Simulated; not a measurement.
## Straining NbRe

These are results of DFT PBE, scalar-relativistic, plane waves, PAW, not measurements. (420 eV cutoff, 14×10×10 k-mesh, Gaussian smearing of 0.10 eV, no spin polarisation)

Reference structure (relaxed):

```
Nb Re
1.0
     3.18567    0.00000    0.00000
     0.00000    4.54122    0.00000
     0.00000    0.00000    4.51087
Nb Re
2 2
Cartesian
  0.0000 0.0000 0.0000
  1.5928 2.2706 0.0000
  1.5928 0.0000 2.2554
  0.0000 2.2706 2.2554
```

Deformation: biaxial strain in the a-b plane, with the length and tilt of c and the atoms relaxed, all within the symmetry that the strain leaves. Energies are extrapolated to zero smearing. On this cell's mesh the reference holds a stress of up to 0.22 GPa.

Spin–orbit coupling is left out, which can shift energies with elements as heavy as these.

```
strain (%)  ΔE (meV/atom) a (Å) b (Å) c (Å)
      -3.0           41.7  3.090  4.405  4.636
      -1.5           10.1  3.138  4.473  4.572
      +0.0            0.0  3.186  4.541  4.511
      +1.5            8.8  3.233  4.609  4.450
      +3.0           34.2  3.281  4.677  4.389
```

Q: What stiffness (1/V) d²E/dε² at zero strain does a cubic fit over all points give?

A: A cubic fit gives (1/V) d²E/dε² = 829 GPa at zero strain (twice the biaxial modulus).

Q: How does the free axis c answer a small strain?

A: Between the innermost points its strain is -0.90 times the applied one.

Wall times with 4 atoms in the input, where recorded: PBE single point, 22 s; PBE cell relaxation (4 runs), 1.9 to 2.3 min each. They ran on one thread (processor not recorded). This isn't a like-for-like benchmark. The program was a development build.
